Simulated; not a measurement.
## rocksalt-structured LaSe

**What was measured.** A cell as deposited of cubic LaSe (space group Fm-3m), temperature not stated, from the Crystallography Open Database (1969), has a = 6.044 Å and 27.60 Å³/atom.

Level of theory: DFT, HSE06, scalar-relativistic, no spin polarisation; plane waves to 420 eV with PAW datasets, Γ-centred 6×6×6 mesh, 0.05 eV Gaussian smearing; PAW files: the program's generated set soft_2.

```cif
data_structure
_symmetry_space_group_name_H-M 'Fm-3m'
_symmetry_Int_Tables_number 225
_cell_length_a 6.0741
_cell_length_b 6.0741
_cell_length_c 6.0741
_cell_angle_alpha 90.000
_cell_angle_beta 90.000
_cell_angle_gamma 90.000
_cell_volume 224.11
loop_
_atom_site_label
_atom_site_type_symbol
_atom_site_symmetry_multiplicity
_atom_site_Wyckoff_symbol
_atom_site_fract_x
_atom_site_fract_y
_atom_site_fract_z
_atom_site_occupancy
La1 La 4 b 0.50000 0.00000 0.00000 1
Se1 Se 4 a 0.00000 0.00000 0.00000 1
```

The start was a prototype's sites filled with these elements; the Crystallography Open Database holds the compound in this structure.

The cell above was scaled in volume, its shape and atoms being fixed by the lattice's symmetry. Energies are counted from the cell above.

The volume is at zero pressure for this level.

```
V (Å³/atom)  ΔE (meV/atom)  P from the stress (GPa)
     26.893          11.32                     3.36
     27.453           2.72                     1.59
     28.013           0.00                     0.00
     28.574           2.53                    -1.42
     29.134           9.78                    -2.70
```

Task: Do the energies and the pressures agree? Compare −ΔE/ΔV between neighbouring points (1 meV/Å³ = 0.1602 GPa) with the mean of their pressures.

Result: 
| interval (Å³/atom) | −ΔE/ΔV (GPa) | mean P (GPa) |
| --- | --- | --- |
| 26.89 to 27.45 | 2.5 | 2.5 |
| 27.45 to 28.01 | 0.8 | 0.8 |
| 28.01 to 28.57 | -0.7 | -0.7 |
| 28.57 to 29.13 | -2.1 | -2.1 |
They differ by 0.02 GPa at most.

Task: What do the two routes give for V0, B0 and B0′?

Result: A third-order Birch–Murnaghan fit of the energies: V0 = 28.01 Å³/atom, B0 = 75 GPa, B0′ = 4.5. A polynomial of P in ln V, with B = −dP/d ln V at P = 0: V0 = 28.01 Å³/atom, B0 = 75 GPa, B0′ = 4.5.

B0·V0 = 75.1 GPa × 28.01 Å³ = 13.13 eV/atom sets the scale: near the minimum ΔE ≈ ½ B0 V0 x², with x = V/V0 − 1, and a pressure of 0.8 GPa squeezes the volume by about 1 %. At the ends of the curve: x = −4.0 % predicts 10.5 meV/atom and the run gives 11.3; x = +4.0 % predicts 10.5 meV/atom and the run gives 9.8. The lopsidedness is anharmonic: atoms resist being pushed together more than being pulled apart.

**Against experiment.** HSE06 gives 6.074 Å and 28.01 Å³/atom, +1.5 % in volume (+0.5 % in length) from the database's cell. The static lattice lacks zero-point motion and thermal expansion, roughly 0.6 to 1.5 % in volume at 300 K (room temperature assumed) by Grüneisen's rule, γ·3k_BT/(B0·V0) with γ of 1 to 2.5, so this level's own overestimate is larger than the figure, nearer 2.1 to 3.0 %.

For elements this heavy, spin–orbit coupling would shift levels and gaps; it isn't included here. The cell is a metal with an odd number of electrons, and spin polarisation wasn't tried. Pressures of hybrids are less tightly converged. For a metal under a hybrid functional this mesh is coarse.

Cost: 5 of the runs behind this (HSE06 single point; inputs of 2 atoms) took 16 s to 1.7 min of wall time each (median 18 s), on 4 threads of Intel Xeon Platinum 8488C (Sapphire Rapids). Launch command: `dft run input.yaml --threads 4 --pin off --max-ram 8192MiB --backend cpu --events-out ev --progress --plain --runs-dir out`. The hosts were shared with other jobs. The program was a development build.
